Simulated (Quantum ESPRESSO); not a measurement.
Set up this calculation in Quantum ESPRESSO 7.5, as the native input.

| Quantity | Value |
| --- | --- |
| Task | dielectric tensor |
| Functional | LDA |
| Potentials or basis | GBRV 1.5 LDA |
| Cutoff | 612 eV |
| Density cutoff | 4898 eV |
| k mesh | 10 × 10 × 10 |
| Occupations | fermi-dirac, width 0.05 eV |
| Spin | no spin polarisation |
| Form of the LDA correlation | PZ81 |
| Mixing beta | 0.5 |
| Most SCF iterations | 120 |
| SCF threshold | 8e-10 Ry |

Crystal: ScF3.

```
CELL_PARAMETERS angstrom
4.01245 0.00000 0.00000
0.00000 4.01245 0.00000
0.00000 0.00000 4.01245
ATOMIC_POSITIONS crystal
Sc 0.00000 0.00000 0.00000
F 0.00000 0.00000 0.50000
F 0.00000 0.50000 0.00000
F 0.50000 0.00000 0.00000
```

The input as run:

pw.in

```
&CONTROL
  calculation = 'scf'
  prefix = 'pwscf'
  outdir = './tmp'
  pseudo_dir = './pseudo'
  tprnfor = .true.
  tstress = .true.
  disk_io = 'low'
/
&SYSTEM
  ibrav = 0
  nat = 4
  ntyp = 2
  ecutwfc = 45
  ecutrho = 360
  nbnd = 24
  occupations = 'smearing'
  smearing = 'fd'
  degauss = 0.00367493
/
&ELECTRONS
  conv_thr = 8d-10
  electron_maxstep = 120
  mixing_beta = 0.5
/
ATOMIC_SPECIES
Sc    44.9559 sc_lda_v1.uspp.F.UPF
F     18.9984 f_lda_v1.4.uspp.F.UPF
CELL_PARAMETERS angstrom
   4.0124500000    0.0000000000    0.0000000000
   0.0000000000    4.0124500000    0.0000000000
   0.0000000000    0.0000000000    4.0124500000
ATOMIC_POSITIONS crystal
Sc     0.0000000000    0.0000000000    0.0000000000
F      0.0000000000    0.0000000000    0.5000000000
F      0.0000000000    0.5000000000    0.0000000000
F      0.5000000000    0.0000000000    0.0000000000
K_POINTS automatic
10 10 10 0 0 0
```

scf2.in

```
&CONTROL
  calculation = 'scf'
  prefix = 'pwscf'
  outdir = './tmp'
  pseudo_dir = './pseudo'
  tprnfor = .true.
  tstress = .true.
  disk_io = 'low'
/
&SYSTEM
  ibrav = 0
  nat = 4
  ntyp = 2
  ecutwfc = 45
  ecutrho = 360
  nbnd = 24
  occupations = 'fixed'
/
&ELECTRONS
  conv_thr = 1d-13
  electron_maxstep = 120
  mixing_beta = 0.5
  startingpot = 'file'
  startingwfc = 'file'
/
ATOMIC_SPECIES
Sc    44.9559 sc_lda_v1.uspp.F.UPF
F     18.9984 f_lda_v1.4.uspp.F.UPF
CELL_PARAMETERS angstrom
   4.0124500000    0.0000000000    0.0000000000
   0.0000000000    4.0124500000    0.0000000000
   0.0000000000    0.0000000000    4.0124500000
ATOMIC_POSITIONS crystal
Sc     0.0000000000    0.0000000000    0.0000000000
F      0.0000000000    0.0000000000    0.5000000000
F      0.0000000000    0.5000000000    0.0000000000
F      0.5000000000    0.0000000000    0.0000000000
K_POINTS automatic
10 10 10 0 0 0
```

ph.in

```
dielectric of ScF3
&INPUTPH
  prefix = 'pwscf'
  outdir = './tmp'
  tr2_ph = 1d-18
  fildyn = 'dyn'
  niter_ph = 90
  alpha_mix(1) = 0.7
  epsil = .true.
  trans = .false.
  zeu = .true.
/
0.0000000000 0.0000000000 0.0000000000
```

Potentials or basis: GBRV 1.5 LDA.

The run is started by

```bash
$ OMP_NUM_THREADS=1 pw.x -in pw.in > pw.out
$ OMP_NUM_THREADS=1 pw.x -in scf2.in > scf2.out
$ OMP_NUM_THREADS=1 ph.x -in ph.in > ph.out
```

It gave:

The pressure is -3.0 GPa and the band gap on the k mesh is 6.21 eV, indirect (least direct gap 6.75 eV). The electronic dielectric tensor (diagonal) is 2.26. The born charges (mean of the diagonal) is Sc +3.97; F -1.32 e.

Caveat: on a mesh that holds Γ this program's dielectric tensor can be off by some percent beyond the error of the mesh.

Wall time 14 min on 1 thread of Intel(R) Xeon(R) Processor @ 2.50GHz (Skylake/Cascade Lake), with other jobs on the host, peak memory 0.27 GiB.
